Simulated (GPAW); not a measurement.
MgSe:

```
Se Mg
1.0
     0.00000    2.96893    2.96893
     2.96893    0.00000    2.96893
     2.96893    2.96893    0.00000
Se Mg
1 1
Direct
  0.75000 0.75000 0.75000
  0.00000 0.00000 0.00000
```

The cell comes from a database or a generator and needn't be the stable form of this composition.

Base run:

| Item | Value |
| --- | --- |
| Program | GPAW 26.7.0 |
| Functional | LDA |
| Potentials or basis | the program's PAW data sets (release 1.2.1) made for this functional |
| Cutoff | 800 eV |
| Basis | pw |
| k mesh | 8 × 8 × 8 |
| Occupations | fermi-dirac, width 0.05 eV |
| Spin | no spin polarisation |

Its results: band gap on the k mesh 2.41 eV, direct; pressure -1.6 GPa.

Task: The run is repeated on the same cell with these changes: functional from LDA to PBEsol; potentials or basis from the program's PAW data sets (release 1.2.1) made for this functional to PAW data sets generated in the run's folder for this functional. What comes out?

Result: Band gap on the k mesh 2.53 eV, direct; pressure 0.0 GPa.

Wall time of the runs with 2 atoms in the input: LDA band structure, 62 s; PBEsol band structure, 65 s. They ran on one thread of Intel Xeon Platinum 8488C (Sapphire Rapids). Each time covers all that its run computed. The hosts were shared, so the times are rough.
